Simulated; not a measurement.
# SiGe (P6_3mc): further runs

One crystal, SiGe, is run at these levels: HSE06 form with a typed share of exact exchange; tasks: single point.

Everything below comes from runs of the program. Logs are shortened: lines on timing, memory, paths and dates and some standing lists are left out, and cuts for length are marked.

## Step 1: The crystal as given

Symmetry: P6_3mc, No. 186, hexagonal system. Conventional cell: a = 3.904 Å, b = 3.904 Å, c = 6.451 Å, α = 90.00°, β = 90.00°, γ = 120.00°. Around Ge (site symmetry 3m) lie 4 Si at 2.40 to 2.41 Å. Around Si (site symmetry 3m) lie 4 Ge at 2.40 to 2.41 Å.

The cell comes from a database or a generator and needn't be the stable form of this composition.

## Step 2: Single point, HSE06 form with a typed share of exact exchange

input.yaml reads:

```yaml
crystal:
  lattice:
    - [3.9044512986, 0.0, 0.0]
    - [-1.9522256493, 3.3813540124, 0.0]
    - [0.0, 0.0, 6.450783]
  atoms:
    - { symbol: Ge, position: [0.3333333333, 0.6666666667, 0.000392] }
    - { symbol: Ge, position: [0.6666666667, 0.3333333333, 0.500392] }
    - { symbol: Si, position: [0.3333333333, 0.6666666667, 0.374607] }
    - { symbol: Si, position: [0.6666666667, 0.3333333333, 0.874607] }
hamiltonian:
  xc: { exchange: pbe, correlation: pbe, exx: { coeff: 0.15, omega: 0.2 } }
  pseudopotentials: { kind: paw }
kpoints:
  mp_grid: { grid: [4, 4, 2] }
scf:
  occupations: { method: fermi_dirac, width: 0.05 }
output:
  forces: true
  stress: true
  eigenvalues: true
  write_density: true
  write_potential: true
  elf: true
  volumetric_format: npy
```

Potentials or basis: built-in PAW.

Started as:

```
$ dft run input.yaml --threads 2 --pin off --max-ram 5632MiB --backend cpu --events-out ev --progress --plain --runs-dir out
```

Standard output:

```text
Warning: output.stress: scf.convergence.dr2_threshold = 1e-7 eV (the SCF's general default) is looser than the 4e-10 eV advised for a printed stress (1e-10 eV for each atom of the cell: 4). What an SCF threshold leaves in a stress goes as its square root, and in the free energy as the threshold itself, and one threshold admits the most on a small cell: of the crystals measured, under no hybrid functional and no lock of the moments, on runs that ended without the residual-converged pass, on stresses that held no estimate of that error, the worst erred by over 100 MPa in a component at 1e-7 eV an atom and by under 5 at 1e-10. Set scf.convergence.dr2_threshold to 4e-10 eV or tighter. The threshold is an SCF's pass mark: one that does not reach it within its budget of iterations ends unconverged, or closes short of it on a stop that the run arms, and scf.convergence.dr2_threshold's page says what that costs each kind of run
Warning: output.stress: scf.exx.energy_threshold = 1e-6 eV is looser than the 4e-8 eV advised for a stress under a hybrid functional (1e-8 eV for each atom of the cell: 4). Every SCF of the exchange loop can meet its threshold on dr2 while the loop round them stops early: no threshold on dr2 bounds what that leaves in the stress. Set scf.exx.energy_threshold to 4e-8 eV or tighter. The threshold is the loop's pass mark: a loop that does not reach it within its budget of cycles ends unconverged, and scf.exx.energy_threshold's page has the law
Warning: RAYON_NUM_THREADS=2 ignored (pool sized by the plan → 2); use --threads N
Engine: dft, x86_64-unknown-linux-gnu
Pseudopotentials: kind: paw
Pseudopotential: Ge, paw, valence charge 14, recommended cutoff 420 eV (normal), Ge.paw
Pseudopotential: Si, paw, valence charge 4, recommended cutoff 420 eV (normal), Si.paw
Functional definition: unnamed
  parameter a_1 = 0.15
  parameter omega_1 = 0.2/angstrom
  exchange = pbe_x + (-a_1)*pbe_x_sr(omega_1) + a_1*exact_x_sr(omega_1)
  correlation = pbe_c
Crystal: 4 atoms, lattice volume = 85.165 Å³
Basis set: ecut = 420 eV, 1689 PW (Γ), exchange–correlation on 54×54×90 points (8 copies of the dense FFT grid, shifted against one another)
Bands: 22, of which v1, the nominal top of the filled ones, is band 18 counted from 1 (17 counted from 0)
Symmetry: 12 space group operations
Space group: P63mc (ITA 186), of the structure as read, at distance tolerance 4.4e-5 Å
k-points: 8 of 32
Non-local potential: Ge, projectors of the file, l = 0: 2, l = 1: 2, l = 2: 3, l = 3: 1
Non-local potential: Si, projectors of the file, l = 0: 2, l = 1: 2, l = 2: 2
PAW form: soft (Blöchl's): semilocal exchange-correlation on the pseudo side does not see the compensation charge
PAW frozen core: Ge, regenerated for the run's functional, and the local potential with it (the file was generated under x = pbe(κ = 0.804, μ = 0.2195149727645171), c = pbe(β = 0.06672455060314922))
PAW frozen core: Si, regenerated for the run's functional, and the local potential with it (the file was generated under x = pbe(κ = 0.804, μ = 0.2195149727645171), c = pbe(β = 0.06672455060314922))
PAW one-centre angular grid: Ge, 590 points (default); XC on 64 Gauss nodes
PAW one-centre angular grid: Si, 110 points (default); XC on 64 Gauss nodes
Initial density: superposition of atomic densities (neutral atoms: chi_scale 0, normalization atom), corrected by the library's trained network
Initial wavefunctions: pseudopotential atomic-orbital guess
Functional: x = pbe(κ = 0.804, μ = 0.2195149727645171), c = pbe(β = 0.06672455060314922), warm-up for x = pbe(κ = 0.804, μ = 0.2195149727645171) + 0.15 (exact − pbe) at short range (hse, ω = 0.2 Å⁻¹), c = pbe(β = 0.06672455060314922)
SCF iter   1: F=—  HF=-9861.212262 eV  |F-HF|=—  |Δ(HF+E_count)|=         —  Δρ=2.30e-3  dr2=3.64e-3  ethr=1.77e-3  ⟨swp⟩=7.5  Hψ=751  notcnv=0
preconditioner: auto → none  [insulator: Δε(μ)=0.449 eV  Ē_g=8.098 eV  σ=0.050 eV  W_gap=0.98  n_scr=22 (ndim 8)  ℏωp=16.1 eV  f_vac=0.013  D(μ)=0.07/eV (n_scr^D=0)]
SCF iter   2: F=—  HF=-9861.212667 eV  |F-HF|=—  |Δ(HF+E_count)|=   4.05e-4  Δρ=1.05e-3  dr2=7.13e-4  ethr=1.01e-5  ⟨swp⟩=4.1  Hψ=489  notcnv=0  defer=4
iter 3 solved again at ethr=5.47e-8 eV; its pass at ethr=1.98e-6 eV (dr2=1.97e-5 eV) is discarded
SCF iter   3: F=—  HF=-9861.212829 eV  |F-HF|=—  |Δ(HF+E_count)|=   1.62e-4  Δρ=1.38e-4  dr2=2.05e-5  ethr=5.47e-8  ⟨swp⟩=3.6  Hψ=810  notcnv=0
SCF iter   4: F=-9861.212828 eV  HF=-9861.212827 eV  |F-HF|=2.38e-7  |Δ(HF+E_count)|=   2.13e-6  Δρ=4.59e-5  dr2=1.82e-6  ethr=5.47e-8  ⟨swp⟩=3.8  Hψ=481  notcnv=0
SCF 1 stopped early in 4 iterations: F = -9861.212828 eV  dr2 = 1.82e-6
Initial density: handed on by an earlier stage of this run
Initial wavefunctions: those handed on with the density
Functional: x = pbe(κ = 0.804, μ = 0.2195149727645171) + 0.15 (exact − pbe) at short range (hse, ω = 0.2 Å⁻¹), c = pbe(β = 0.06672455060314922)
Exchange kernel: α = 0.1500, screened, ω = 0.2000 Å⁻¹, Wigner–Seitz truncation, v(0) = 1091.7740 eV·Å³, q-mesh 4×4×2, nearest image of the exchange supercell L = 12.90 Å, pair-density grid 20×20×30, without the augmentation charges, whose exchange is taken in its separable form by FFT convolution over the k-point mesh (sized by the pseudopotential files, 24×24×45 at the most), smooth part of the exact exchange by density-matrix convolution
Frozen-core exchange: fock
SCF iter   1: F=—  HF=-9862.860520 eV  |F-HF|=—  |Δ(HF+E_count)|=         —  Δρ=5.77e-3  dr2=1.13e-2  ethr=5.06e-8  ⟨swp⟩=10.2  Hψ=1041  notcnv=0
preconditioner: auto → none  [insulator: Δε(μ)=0.775 eV  Ē_g=8.844 eV  σ=0.050 eV  W_gap=1.00  n_scr=22 (ndim 8)  ℏωp=16.1 eV  f_vac=0.018  D(μ)=0.00/eV (n_scr^D=0)]
SCF iter   2: F=—  HF=-9862.852500 eV  |F-HF|=—  |Δ(HF+E_count)|=   8.02e-3  Δρ=1.63e-3  dr2=2.17e-3  ethr=5.06e-8  ⟨swp⟩=5.1  Hψ=770  notcnv=0
SCF iter   3: F=—  HF=-9862.852193 eV  |F-HF|=—  |Δ(HF+E_count)|=   3.07e-4  Δρ=9.11e-4  dr2=3.81e-4  ethr=5.06e-8  ⟨swp⟩=4.5  Hψ=625  notcnv=0
SCF iter   4: F=—  HF=-9862.854987 eV  |F-HF|=—  |Δ(HF+E_count)|=   2.79e-3  Δρ=6.21e-4  dr2=1.24e-4  ethr=5.06e-8  ⟨swp⟩=5.0  Hψ=662  notcnv=0
SCF iter   5: F=—  HF=-9862.854948 eV  |F-HF|=—  |Δ(HF+E_count)|=   3.96e-5  Δρ=1.43e-4  dr2=7.49e-6  ethr=5.06e-8  ⟨swp⟩=3.2  Hψ=473  notcnv=0
SCF iter   6: F=—  HF=-9862.854946 eV  |F-HF|=—  |Δ(HF+E_count)|=   1.52e-6  Δρ=2.64e-5  dr2=2.01e-6  ethr=1.57e-8  ⟨swp⟩=3.0  Hψ=379  notcnv=0
SCF iter   7: F=-9862.854969 eV  HF=-9862.854969 eV  |F-HF|=3.13e-7  |Δ(HF+E_count)|=   2.34e-5  Δρ=3.01e-5  dr2=5.62e-7  ethr=5.96e-10  ⟨swp⟩=5.0  Hψ=629  notcnv=0
SCF 2 stopped early in 7 iterations: F = -9862.854969 eV  dr2 = 5.62e-7
  Residual-converged pass: ⟨swp⟩=2.9  Hψ=349  notcnv=0  max |occ|·‖R‖ = 6.3e-6 eV (tolerance 6.7e-6 eV)  dr2=5.61e-7  dr2_onsite=3.71e-8  max |Δocc| = 9.7e-14
hybrid outer 1: dexx = +3.225e-3 eV, tail = 8.65e-6 eV
Exchange kernel: α = 0.1500, screened, ω = 0.2000 Å⁻¹, Wigner–Seitz truncation, v(0) = 1091.7740 eV·Å³, q-mesh 4×4×2, nearest image of the exchange supercell L = 12.90 Å, pair-density grid 20×20×30, without the augmentation charges, whose exchange is taken in its separable form by FFT convolution over the k-point mesh (sized by the pseudopotential files, 24×24×45 at the most), smooth part of the exact exchange by density-matrix convolution
Frozen-core exchange: fock
SCF iter   1: F=—  HF=-9862.855054 eV  |F-HF|=—  |Δ(HF+E_count)|=         —  Δρ=2.31e-5  dr2=1.93e-7  ethr=1.20e-7  ⟨swp⟩=4.6  Hψ=388  notcnv=0
preconditioner: auto → none  [insulator: Δε(μ)=0.789 eV  Ē_g=8.849 eV  σ=0.050 eV  W_gap=1.00  n_scr=22 (ndim 8)  ℏωp=16.1 eV  f_vac=0.018  D(μ)=0.00/eV (n_scr^D=0)]
SCF iter   2: F=—  HF=-9862.855054 eV  |F-HF|=—  |Δ(HF+E_count)|=   8.42e-8  Δρ=3.33e-6  dr2=1.71e-8  ethr=5.03e-10  ⟨swp⟩=4.1  Hψ=584  notcnv=0
SCF iter   3: F=—  HF=-9862.855054 eV  |F-HF|=—  |Δ(HF+E_count)|=   3.64e-8  Δρ=1.44e-6  dr2=1.59e-9  ethr=1.69e-11  ⟨swp⟩=4.2  Hψ=553  notcnv=0  defer=2
SCF iter   4: F=-9862.855054 eV  HF=-9862.855054 eV  |F-HF|=1.24e-9  |Δ(HF+E_count)|=   4.15e-9  Δρ=7.30e-7  dr2=2.04e-10  ethr=2.03e-12  ⟨swp⟩=3.5  Hψ=389  notcnv=0  defer=2
SCF 3 converged in 4 iterations: F = -9862.855054 eV  dr2 = 2.04e-10
  Residual-converged pass: ⟨swp⟩=3.0  Hψ=409  notcnv=0  max |occ|·‖R‖ = 5.9e-7 eV (tolerance 6.3e-7 eV)  dr2=1.95e-10  dr2_onsite=1.41e-9  max |Δocc| = 2.2e-14
hybrid outer 2: dexx = +5.296e-8 eV, tail = 3.97e-9 eV, Δε = 1.10e-3 eV (about 4.07e-5 eV left of the loop's levels), ΔF = 1.18e-4 eV/Å (tail 1.55e-4)
hybrid SCF converged: 2 outer / 11 inner (+4 warm-up), last move |dexx| = 5.30e-8 eV, tail = 3.97e-9 eV
Stability not checked: this state was not tested for a lower state beside it, because the functional holds exact exchange (a hybrid, or Hartree-Fock), whose exchange loop this test does not read (fock_operator; see scf.lower_state_search)
Free energy (F): -9862.855054 eV
Frozen-core exchange: fock
Harris-Foulkes:  -9862.855054 eV  (|F-HF|=1.24e-9)
Internal energy: -9862.855000 eV  (E = F + TS)
E sigma→0 (E₀):  -9862.855027 eV
Entropy (-TS):   -0.000053 eV (-0.013 meV/atom)
Fermi energy:    7.899651 eV
--- Per-component energies (eV) ---
  E_band       = -350.987632
  E_kinetic    = 303.274577
  E_local      = -5305.774862  (includes V_loc(G=0)·N_el)
  E_nonlocal   = 890.621580
  E_hartree    = 2335.796048
  E_xc         = -231.375830
  E_vxc        = -197.110143  (∫ρ·V_xc dr)
  E_exx        = -72.371307  (= α·E_x^exact, valence–valence)
  E_paw        = -5026.456215  (= ΣΔE_a)
  E_vpaw       = -568.848046  (= ΣTr[D̂ρ^β])
  E_aug_tail   = 0.000662  (compensation charges beyond the density's cutoff)
  E_ewald      = -2756.068646
  E_core_change = -0.501008  (= ΣΔE_core)
  E_smearing   = -0.000053  (= −TS)
  E_closure    = -0.000000  (closes the sum)
  Σ components = -9862.855054   (vs F -9862.855054, Δ=0.00e0)
--- Forces (eV/Å), atoms counted from 1 ---
  atom   1  Ge     0.00000000     0.00000000    -0.03023532
  atom   2  Ge     0.00000000    -0.00000000    -0.03023532
  atom   3  Si     0.00000000     0.00000000     0.03024250
  atom   4  Si     0.00000000    -0.00000000     0.03024250
  max |Σ_I F_I| component: 1.44e-5 eV/Å
--- Stress (GPa, compression-positive) ---
        1.808900       0.000000       0.000000
       -0.000000       1.808900       0.000000
        0.000000       0.000000       0.245187
  P = ⅓ Tr σ = 1.2877 GPa (12.877 kbar)
--- Band table (eV; the first three rows and the last of 8) ---
  k-point 0: bands = ["-18.8871", "-18.8870", "-18.8758", "-18.8758", "-18.8720", "-18.8720", "-18.8505", "-18.8505", "-18.8479", "-18.8479", "-5.8974", "-3.6018", "-0.3808", "5.8520", "5.8520", "7.2251", "7.5171", "7.5171", "8.3849", "9.5501", "9.9984", "9.9984"]
  k-point 1: bands = ["-18.8871", "-18.8871", "-18.8740", "-18.8740", "-18.8740", "-18.8740", "-18.8491", "-18.8491", "-18.8491", "-18.8491", "-5.0875", "-5.0875", "2.7652", "2.7652", "6.5072", "6.5072", "6.5072", "6.5072", "9.2100", "9.2100", "11.0847", "11.0847"]
  k-point 2: bands = ["-18.8861", "-18.8844", "-18.8771", "-18.8744", "-18.8724", "-18.8695", "-18.8511", "-18.8489", "-18.8481", "-18.8457", "-5.1626", "-2.8594", "-0.3067", "2.7998", "3.7736", "4.8407", "6.0689", "6.5546", "8.8562", "10.4028", "11.0622", "11.2484"]
  k-point 7: bands = ["-18.8844", "-18.8844", "-18.8737", "-18.8737", "-18.8711", "-18.8711", "-18.8493", "-18.8493", "-18.8459", "-18.8459", "-3.1026", "-3.1026", "-0.0120", "-0.0120", "3.4057", "3.4057", "5.0577", "5.0577", "9.5847", "9.5847", "12.1664", "12.1664"]
```

Run time: 30 s. Hardware: 2 threads of Intel Xeon at 2.70GHz, shared host; peak memory 0.85 GiB.

Results:

```yaml
Free_energy: -9862.8551 eV
Pressure: 1.3 GPa
Largest_force: 0.030 eV/Å
Band_gap_on_the_k_mesh: 0.79 eV, indirect (least direct gap 0.87 eV)
```

Forces in eV/Å, atoms in the order of the input:
```
Ge   0.000  0.000 -0.030
Ge   0.000  0.000 -0.030
Si   0.000  0.000  0.030
Si   0.000  0.000  0.030
```

Stress tensor (GPa, compression positive):
```
1.81 0.00 0.00
0.00 1.81 0.00
0.00 0.00 0.25
```

Levels at points of the mesh, in eV from the valence-band top:
| k point | band 16 | band 17 | band 18 | band 19 | band 20 | band 21 |
| --- | --- | --- | --- | --- | --- | --- |
| (0.00, 0.00, 0.00) | -0.29 | 0.00 | 0.00 | 0.87 | 2.03 | 2.48 |
| (0.00, 0.00, -0.50) | -1.01 | -1.01 | -1.01 | 1.69 | 1.69 | 3.57 |
| (0.00, -0.50, 0.00) | -3.34 | -3.09 | -1.61 | 0.79 | 2.47 | 3.68 |
| (0.00, -0.50, -0.50) | -2.69 | -2.64 | -2.64 | 1.06 | 1.06 | 2.23 |

Caveat: the k mesh is coarse (spacing up to 0.49 Å⁻¹), so the values aren't converged, least of all with exact exchange; the PAW data sets come from PBE, with cores solved anew for the run's functional, which leaves a small shift of forces and pressure; the thresholds are loose for stress. A k mesh can miss the band edges.

## Step 3: Single point, HSE06 form with a typed share of exact exchange

Edit input.yaml of step 2 so:

```diff
@@ -11,3 +11,3 @@
 hamiltonian:
-  xc: { exchange: pbe, correlation: pbe, exx: { coeff: 0.15, omega: 0.2 } }
+  xc: { exchange: pbe, correlation: pbe, exx: { coeff: 0.2, omega: 0.2 } }
   pseudopotentials: { kind: paw }
@@ -21,5 +21 @@
   eigenvalues: true
-  write_density: true
-  write_potential: true
-  elf: true
-  volumetric_format: npy
```

Potentials or basis: built-in PAW.

Started as:

```
$ dft run input.yaml --threads 2 --pin off --max-ram 5632MiB --backend cpu --events-out ev --progress --plain --runs-dir out
```

Wall time 32 s (2 threads of Intel Xeon at 2.70GHz, shared host); peak memory 0.84 GiB.

Results (log left out):

```yaml
Free_energy: -9863.4216 eV
Pressure: 0.9 GPa
Largest_force: 0.032 eV/Å
Band_gap_on_the_k_mesh: 0.91 eV, indirect (least direct gap 1.01 eV)
```

Forces in eV/Å, atoms in the order of the input:
```
Ge   0.000  0.000 -0.032
Ge   0.000  0.000 -0.032
Si   0.000  0.000  0.032
Si   0.000  0.000  0.032
```

Stress tensor (GPa, compression positive):
```
 1.41  0.00  0.00
 0.00  1.41  0.00
 0.00  0.00 -0.13
```

Levels at points of the mesh, in eV from the valence-band top:
```
             k point  band 14  band 15  band 16  band 17  band 18  band 19  band 20  band 21  band 22
  (0.00, 0.00, 0.00)    -1.69    -1.69    -0.29     0.00     0.00     1.01     2.22     2.63     2.63
 (0.00, 0.00, -0.50)    -4.82    -1.03    -1.03    -1.03    -1.03     1.85     1.85     3.73     3.73
 (0.00, -0.50, 0.00)    -6.87    -5.06    -3.40    -3.13    -1.63     0.91     2.63     3.81     3.97
(0.00, -0.50, -0.50)    -8.18    -2.73    -2.73    -2.69    -2.69     1.19     1.19     2.36     2.36
```

Caveat: the k mesh is coarse (spacing up to 0.49 Å⁻¹), so the values aren't converged, least of all with exact exchange; the PAW data sets come from PBE, with cores solved anew for the run's functional, which leaves a small shift of forces and pressure; the thresholds are loose for stress.
